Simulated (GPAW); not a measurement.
# SnSe2: equation of state with PBE

The system is SnSe2.

```
CELL_PARAMETERS angstrom
3.81100 0.00000 0.00000
-1.90550 3.30042 0.00000
0.00000 0.00000 6.13600
ATOMIC_POSITIONS crystal
Sn 0.00000 0.00000 0.00000
Se 0.66667 0.33333 0.75100
Se 0.33333 0.66667 0.24900
```

- Program: GPAW 26.7.0
- Task: equation of state
- Functional: PBE
- Potentials or basis: GPAW PAW data sets (gpaw-data 1.2.1)
- Cutoff: 600 eV
- Basis: pw
- k mesh: 7 × 7 × 4
- Occupations: fermi-dirac, width 0.05 eV
- Spin: no spin polarisation

```json
{
  "Equilibrium volume": "27.79 Å³/atom (rough: see the caveat)",
  "Bulk modulus at fixed shape and positions": "58 GPa (rough)"
}
```

Energy against volume, from the lowest point:
| volume (Å³/atom) | energy (meV/atom) |
| --- | --- |
| 24.182 | 108.11 |
| 24.697 | 75.83 |
| 25.212 | 50.08 |
| 25.726 | 30.19 |
| 26.241 | 15.56 |
| 26.755 | 5.66 |
| 27.270 | 0.00 |

It took 3.8 min on 1 thread of Intel(R) Xeon(R) Platinum 8259CL CPU @ 2.50GHz (Skylake/Cascade Lake), with other jobs on the host, peak memory 0.36 GiB.

Caveat: the minimum lies near or beyond the end of the volumes run; the cell was scaled at fixed shape and fractional positions, which overstates the stiffness of a crystal with free parameters, most of all of layers and chains; this functional lacks dispersion, which binds the layers, so the pressure and a relaxed spacing across them are unreliable.
